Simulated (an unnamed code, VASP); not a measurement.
**GaP: VASP beside the unnamed code**

```xyz
4
Lattice="3.8416 0.0000 0.0000 -1.9208 3.3269 0.0000 0.0000 0.0000 6.3371" Properties=species:S:1:pos:R:3 pbc="T T T"
Ga    1.9208    1.1090    3.1694
Ga    0.0000    2.2180    0.0008
P     1.9208    1.1090    5.5378
P     0.0000    2.2180    2.3693
```

Measurements of this composition are mostly on another form, of space group No. 216.

Alike in both runs: functional r2SCAN; k mesh 9 × 9 × 4; occupations gaussian, width 0.02 eV; no spin polarisation.

The unnamed code relaxed the structure, and its values are those at the end. VASP's run is a single point on that final structure, the one shown.

|  | VASP | unnamed code |
| --- | --- | --- |
| version | VASP 6.6.1 | unnamed code |
| potentials or method | VASP PAW PBE potentials, release 64 (Ga_d, P) | scalar-relativistic, plane waves, PAW |
| plane-wave cutoff (eV) | 520 | 500 |
| valence electrons in the cell | 36 | 36 |

```tsv
	VASP	unnamed code	unnamed code less VASP
gap on the k mesh at the Fermi level (eV)	1.74	1.74	+0.003
least direct gap on the mesh (eV)	1.74	1.74	+0.003
pressure (GPa)	0.0	0.0	+0.05
```

Caveats: the PAW data sets were made with another functional, which shifts forces and pressure a little (VASP); an odd mesh through Γ misses points on the zone boundary, where band edges often lie. r2SCAN opens gaps a little over a GGA but as a rule still falls short of measured ones.

How long it took:

- unnamed code: 25 s of wall time on 2 threads of an Arm Neoverse V1, started by `dft run input.yaml --threads 2 --pin off --max-ram 5120MiB --backend cpu --events-out ev --progress --plain --runs-dir out`.

Each run was timed once on a shared host, so it is rough. The unnamed code's time covers its whole relaxation, of 3 steps. The unnamed code was a development build.
